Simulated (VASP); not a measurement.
# NaF: band structure

NaF, Fm-3m (no. 225), 2 atoms in the cell. TB-mBJ; PAW potentials Na_pv, F (PBE set).

k points a path segment: 32; Route: KPOINTS_OPT.

## Input

INCAR.step1:
```
SYSTEM = NaF
ALGO = Normal
EDIFF = 1E-7
EFERMI = MIDGAP
ENCUT = 640
GGA = PE
GGA_COMPAT = .FALSE.
ISMEAR = 0
LASPH = .TRUE.
LCHARG = .FALSE.
LREAL = .FALSE.
LWAVE = .TRUE.
NBANDS = 29
NELM = 120
PREC = Accurate
SIGMA = 0.03
```

INCAR.step2, as INCAR.step1 but for:
```
- GGA = PE
- LWAVE = .TRUE.
+ ISTART = 1
+ LMIXTAU = .TRUE.
+ LWAVE = .FALSE.
+ METAGGA = MBJ
```

KPOINTS:
```
Automatic mesh
0
Gamma
  13 13 13
  0 0 0
```

KPOINTS_OPT:
```
path GXWKGLUWLK,UX
32
line-mode
reciprocal
 0.0000000000  0.0000000000  0.0000000000  G
 0.5000000000  0.0000000000  0.5000000000  X

 0.5000000000  0.0000000000  0.5000000000  X
 0.5000000000  0.2500000000  0.7500000000  W

 0.5000000000  0.2500000000  0.7500000000  W
 0.3750000000  0.3750000000  0.7500000000  K

 0.3750000000  0.3750000000  0.7500000000  K
 0.0000000000  0.0000000000  0.0000000000  G

 0.0000000000  0.0000000000  0.0000000000  G
 0.5000000000  0.5000000000  0.5000000000  L

 0.5000000000  0.5000000000  0.5000000000  L
 0.6250000000  0.2500000000  0.6250000000  U

 0.6250000000  0.2500000000  0.6250000000  U
 0.5000000000  0.2500000000  0.7500000000  W

 0.5000000000  0.2500000000  0.7500000000  W
 0.5000000000  0.5000000000  0.5000000000  L

 0.5000000000  0.5000000000  0.5000000000  L
 0.3750000000  0.3750000000  0.7500000000  K

 0.6250000000  0.2500000000  0.6250000000  U
 0.5000000000  0.0000000000  0.5000000000  X
```

POSCAR:
```
NaF
1.0
    0.0000000000      2.3200000000      2.3200000000
    2.3200000000      0.0000000000      2.3200000000
    2.3200000000      2.3200000000      0.0000000000
Na F
1 1
Direct
    0.0000000000      0.0000000000      0.0000000000
    0.5000000000      0.5000000000      0.5000000000
```

Commands (each step's output is kept before the next begins):
```
cat potpaw_PBE.64/Na_pv/POTCAR potpaw_PBE.64/F/POTCAR > POTCAR
cp INCAR.step1 INCAR
mpirun -np 1 vasp_std > vasp.out
cp INCAR.step2 INCAR
mpirun -np 1 vasp_std > vasp.out
```

## Result

- Gap on the path (eV): 11.016
- Direct gap on the path (eV): 11.016
- Smallest gap over path and mesh (eV): 11.016
- Fermi level (eV): 5.818

VASP 6.6.1 took 329 s on 1 core (AMD EPYC 9R45 (Zen 5)), a shared host.
